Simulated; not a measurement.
SrC₂: the gap against volume

SrC₂, I4/mmm, a = 4.101 Å, c = 6.806 Å. The structure is a COD entry; whether it is the stable form wasn't checked. The program: r2SCAN, PAW, 500 eV, Γ-centred 10×10×10 mesh on 3 atoms, Gaussian smearing 0.02 eV; no spin polarisation. Shape and atoms are relaxed at each volume; x = ln(V/V0) with V0 = 19.075 Å³/atom. The gap is read at the mesh points alone.

| x | gap y (eV) |
| --- | --- |
| -0.1278 | ? |
| -0.0943 | 1.663 |
| -0.0619 | 1.786 |
| -0.0305 | 1.899 |
| 0.0000 | 2.004 |
| 0.0296 | 2.101 |
| 0.0583 | 2.192 |
| 0.0953 | 2.304 |

Fit a straight line to the other rows, give the volume deformation potential of the gap and its pressure coefficient, and predict the missing gap. B0 = 50.8 GPa.

Means x = -0.0005000, y = 1.9927; Σ(Δx)² = 0.02701, ΣΔxΔy = 0.09124; the slope is their ratio. y = 1.9944 + 3.3779 x. The slope is the deformation potential a = dE_g/d ln V = 3.38 eV, and dE_g/dP = −a/B0 = -66.5 meV/GPa. At x = -0.1278 the fit asked for gives 1.563 eV. The run gave 1.531 eV, so the fit is 0.032 eV too high, 4.1 % of the span of the series, against an rms of 0.009 eV on the fitted rows. The row lies outside the fitted range. With a term in x² added, a fit to the same known rows predicts 1.532 eV, so most of the miss is curvature that the known rows already hold.

Semilocal functionals give gaps under the measured ones; changes of the gap mostly carry over better.

Wall time of the runs with 3 atoms in the input, where recorded: r2SCAN cell relaxation, 42 s; r2SCAN fixed-volume relaxation (7 runs), 38 to 61 s each. They ran on one thread of Intel Xeon Platinum 8488C (Sapphire Rapids). Each time covers all that its run computed. The hosts were shared with other jobs. The program was a development build.
